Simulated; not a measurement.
Runs of the program on CaCo2As2. Symmetry: I4/mmm, No. 139, tetragonal system. The conventional cell has a = 4.009 Å, b = 4.009 Å, c = 10.094 Å, α = 90.00°, β = 90.00°, γ = 90.00°. As (site symmetry 4mm) is surrounded by 4 Co at 2.31 Å. Co (site symmetry -4m2) is surrounded by 4 As at 2.31 Å. Around Ca (site symmetry 4/mmm) lie 8 As at 3.15 Å and 8 Co at 3.22 Å. The cell is a database's computed one.

```tsv
cell	target pressure (GPa)	gap on the mesh (eV)	pressure (GPa)	moment (μB)
relaxed to 5 GPa	5	none	5.0	(b)
relaxed to 2 GPa	2	none	2.0	1.62
relaxed to 30 GPa	30	none	30.0	1.22
relaxed	0	none	0.0	1.65
relaxed to 20 GPa	20	none	20.0	1.31
relaxed to 10 GPa	10	none	10.0	(a)
```

Alike in all rows: task relaxation of cell and atoms; level r2SCAN; potentials or basis built-in PAW; spin collinear, ferromagnetic start; k mesh 9 × 9 × 9; cutoff (eV) 500; smearing fermi-dirac 0.05 eV.

Task: Fill in the values left out.

Result: (a) 1.47; (b) 1.56.

Caveats: the magnetic or orbital state may not be the lowest; the plane-wave basis is chosen anew once the cell has moved, so the energies of steps on either side of that aren't comparable; the PAW data sets come from PBE, with cores solved anew for the run's functional, which leaves a small shift of forces and pressure.

A k mesh can miss the band edges, and the runs leave out spin-orbit coupling on As.

A gap of «none» marks a metal or a gap under the smearing width.

Run times: 6 timed runs behind this (r2SCAN cell relaxation; inputs of 5 atoms) needed 96 s to 4.2 min of wall time each (median 2.8 min), on 2 threads of Intel Xeon 6975P-C (Granite Rapids). Launch command: `dft run input.yaml --threads 2 --pin off --max-ram 5632MiB --backend cpu --events-out ev --progress --plain --runs-dir out`. The hosts were shared, and the program was a development build.
